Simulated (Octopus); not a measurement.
Set up this calculation in Octopus 16.4, as the native input.

```
Task                    : single point
Functional              : PBEsol
Potentials or basis     : pseudodojo_pbesol (PseudoDojo 0.4, PBEsol)
Grid spacing            : 0.115 × 0.115 × 0.117 Å
k mesh                  : 9 × 9 × 5
Occupations             : fermi-dirac, width 0.05 eV
Spin                    : no spin polarisation
Eigensolver             : chebyshev_filter
k-point symmetries used : yes
ConvRelDens             : 3e-07
ExtraStates             : 9
DerivativesOrder        : 8
```

Si2Ru:

```
Ru Si
1.0
     2.87999    0.00000    0.00000
     0.00000    2.87999    0.00000
     0.00000    0.00000    5.27942
Ru Si
1 2
Direct
  0.00000 0.00000 0.00000
  0.50000 0.50000 0.27949
  0.50000 0.50000 0.72051
```

The cell comes from a database or a generator and needn't be the stable form of this composition.

These files were run (other wordings do the same):

inp

```
CalculationMode = gs
UnitsOutput = eV_Angstrom
PeriodicDimensions = 3
ExperimentalFeatures = yes
PseudopotentialSet = pseudodojo_pbesol
%LatticeParameters
 1*angstrom | 1*angstrom | 1*angstrom
%
%LatticeVectors
 2.879987 | 0 | 0
 0 | 2.879987 | 0
 0 | 0 | 5.279421
%
%ReducedCoordinates
 "Ru" | 0 | 0 | 0
 "Si" | 0.5 | 0.5 | 0.279487
 "Si" | 0.5 | 0.5 | 0.720513
%
%Spacing
 0.11519948*angstrom | 0.11519948*angstrom | 0.11732047*angstrom
%
DerivativesOrder = 8
%KPointsGrid
 9 | 9 | 5
%
KPointsUseSymmetries = yes
XCFunctional = gga_x_pbe_sol + gga_c_pbe_sol
SmearingFunction = fermi_dirac
Smearing = 0.05*eV
ExtraStates = 9
Eigensolver = chebyshev_filter
ConvRelDens = 3e-7
MaximumIter = 120
```

Potentials or basis: pseudodojo_pbesol (PseudoDojo 0.4, PBEsol).

Command:

```bash
$ OMP_NUM_THREADS=1 octopus > out.log
```

Results of the run:

```json
{"Largest force": "0.273 eV/Å", "Band gap on the k mesh": "none (metal or under the smearing width)"}
```

Wall time 33 min on 1 thread of Intel(R) Xeon(R) Processor @ 2.50GHz (Skylake/Cascade Lake) (shared host), peak memory 1.3 GiB.
